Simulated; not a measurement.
MnRh: the effect of functional

MnRh:

```xyz
2
Lattice="2.7414 0.0000 0.0000 0.0000 2.7414 0.0000 0.0000 0.0000 3.5119" Properties=species:S:1:pos:R:3 pbc="T T T"
Rh    1.3707    1.3707    1.7559
Mn    0.0000    0.0000    0.0000
```

The cell isn't the ideal one: volume scaled by 0.96.

Alike in all runs:

* Program: an electronic-structure code
* Task: single point
* Potentials or basis: built-in PAW
* k mesh: 10 × 10 × 8
* Occupations: fermi-dirac, width 0.05 eV
* Spin: collinear spin, ferromagnetic start
* Starting moments: [0.6, 4.0] μB

| functional | cutoff | pressure (GPa) | moment (μB) |
| --- | --- | --- | --- |
| LDA | 420 eV (not typed: the program's choice for these potentials) | -13.2 | 2.72 |
| PBEsol | 420 eV (not typed: the program's choice for these potentials) | -2.7 | 3.09 |
| r2SCAN | 500 eV (not typed: the program's choice for these potentials) | ? | ? |

Task: What does the run with functional r2SCAN give?

Result: Pressure 12.1 GPa; moment 3.88 μB.

Caveats: the PAW data sets come from PBE, with cores solved anew for the run's functional, which leaves a small shift of forces and pressure; the magnetic or orbital state may not be the lowest (some runs).

Runs at the PBE level aren't shown here.

Wall time of the runs with 2 atoms in the input: PBEsol single point, 34 s; r2SCAN single point, 36 s; LDA single point, 40 s. They ran on one thread of Intel Xeon at 2.3 GHz. Each time covers all that its run computed. The hosts were shared, and the program was a development build.
